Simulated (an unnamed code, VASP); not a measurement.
## TiH in VASP and in the unnamed code

Contents of INCAR:

```
PREC = Accurate
ENCUT = 520
EDIFF = 1E-7
ISMEAR = -1
SIGMA = 0.05
LREAL = False
LASPH = True
NELM = 80
ALGO = Normal
ISIF = 2
LWAVE = False
LCHARG = False
GGA = PE
NBANDS = 21
```

File KPOINTS:

```
Automatic mesh
0
Gamma
  11 11 5
```

POSCAR

```
TiH
1.0
    2.9154487751      0.0000000000      0.0000000000
   -1.4577243875      2.5248527026      0.0000000000
    0.0000000000      0.0000000000      5.3325558112
Ti H
2 2
Direct
    0.0000000000      0.0000000000      0.5000000000
    0.0000000000      0.0000000000      0.0000000000
    0.3333333333      0.6666666667      0.2500000000
    0.6666666667      0.3333333333      0.7500000000
```

The input input.yaml:

```yaml
crystal:
  lattice:
    - [2.9154487751, 0.0, 0.0]
    - [-1.4577243875, 2.5248527026, 0.0]
    - [0.0, 0.0, 5.3325558112]
  atoms:
    - { symbol: Ti, position: [0.0, 0.0, 0.5] }
    - { symbol: Ti, position: [0.0, 0.0, 0.0] }
    - { symbol: H, position: [0.3333333333, 0.6666666667, 0.25] }
    - { symbol: H, position: [0.6666666667, 0.3333333333, 0.75] }
hamiltonian:
  xc: pbe
  pseudopotentials: { kind: paw }
kpoints:
  mp_grid: { grid: [11, 11, 5] }
scf:
  occupations: { method: fermi_dirac, width: 0.05 }
output:
  forces: true
  stress: true
  eigenvalues: true
```

Change from the starting cell: volume scaled by 1.04.

Alike in both runs: task single point; functional PBE; k mesh 11 × 11 × 5; occupations fermi-dirac, width 0.05 eV; no spin polarisation.

|  | VASP | unnamed code |
| --- | --- | --- |
| version | VASP 6.6.1 | unnamed code |
| potentials or method | VASP PAW PBE potentials, release 64 (Ti_sv, H) | unnamed-code PAW |
| plane-wave cutoff (eV) | 520 | 420 |
| valence electrons in the cell | 26 | 26 |

The unnamed code gave:

```
gap on the k mesh at the Fermi level (eV)       : none
pressure (GPa)                                  : -4.6
largest component of the traceless stress (GPa) : 1.44
```

**Question.** Which values does VASP return?

**Answer.** gap on the k mesh at the Fermi level (eV): none; pressure (GPa): -4.8; largest component of the traceless stress (GPa): 1.49.

A gap of «none» marks a metal or a gap that the smearing closes.

How long it took:

- unnamed code: 1.9 s of wall time on 2 threads of an Intel Xeon at 2.5 GHz (Skylake/Cascade Lake), started by `dft run input.yaml --threads 2 --pin off --max-ram 5120MiB --backend cpu --events-out ev --progress --plain --runs-dir out`.

Each time is that of a single run on a host shared with other jobs, which can slow it. A run may also have computed things that aren't shown. The unnamed code was a development build.
